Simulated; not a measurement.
# What moves the field gradients of SiO2?

Cell of run 1: an entry of the Crystallography Open Database (COD; perhaps a calculated or model structure), atoms as given.

Space group Ima2 (No. 46); a = 10.2170, b = 7.9579, c = 4.9565 Å.

```csv
site,Wyckoff,site symmetry,x,y,z
Si,8c,1,0.8982,0.3566,0.5000
O5,8c,1,0.9207,0.1906,0.3152
O9,4b,m..,0.7500,0.4245,0.4584
O11,4a,..2,0.5000,0.0000,0.9057
```

One atom of each set is listed; the run and its k-mesh use a cell of 12 atoms with edges of 6.93, 6.93, 6.93 Å.

Relaxed positions (PBE, cell held):

Si (0.8972, 0.3580, 0.5002)
O5 (0.9194, 0.1911, 0.3153)
O9 (0.7500, 0.4317, 0.4544)
O11 (0.5000, 0.0000, 0.9093)

All runs are DFT with the program (plane waves and PAW, scalar-relativistic unless spin–orbit coupling is named, Γ-centred meshes, Fermi–Dirac smearing where given) in this cell.

Run 1: PBE, atoms as given; 420 eV, 5×5×5 k-points, smearing 0.02 eV.
Run 2: PBE, atoms relaxed; 420 eV, 5×5×5 k-points, smearing 0.02 eV.
Run 3: r2SCAN, at the relaxed atoms; 500 eV, 5×5×5 k-points, smearing 0.02 eV.

```json
{"run": "1", "Si V_zz (η)": "0.71 (0.89)", "O5 V_zz (η)": "8.80 (0.34)", "O9 V_zz (η)": "8.92 (0.27)"}
{"run": "2", "Si V_zz (η)": "-0.65 (0.77)", "O5 V_zz (η)": "8.86 (0.32)", "O9 V_zz (η)": "8.62 (0.35)"}
{"run": "3", "Si V_zz (η)": "?", "O5 V_zz (η)": "?", "O9 V_zz (η)": "?"}
```

V_zz in 10²¹ V/m²; 3 of the 4 sets of like atoms are followed.

Q: Estimate the row of run 3.

A: Si: -0.64 (0.75); O5: 8.76 (0.32); O9: 8.50 (0.35). It lies nearest to run 2, from whose tensors on these sites it differs by 0.12 at most (largest principal value of the difference, on O9). Taken one at a time, the positions of the atoms (as given or relaxed) move the tensors on these sites by up to 0.46 (largest principal value of the change, on O9), the functional (r2SCAN with its higher cutoff) by 0.12 (O9). On some sites the largest principal value moves to another axis from run to run, and the sign of V_zz can flip with it.

In runs 1, 3 the atoms aren't at the calculated equilibrium (largest force 0.41, 0.43 eV/Å).

Timing: 3 timed runs behind this (inputs of 12 atoms) needed 27 to 59 s of wall time each, on one thread of Arm Neoverse V2. Launch command: `dft run input.yaml --threads 1 --pin off --max-ram 2560MiB --backend cpu --events-out ev --progress --plain --runs-dir out`. The hosts were shared, so the times are rough. The program was a development build.
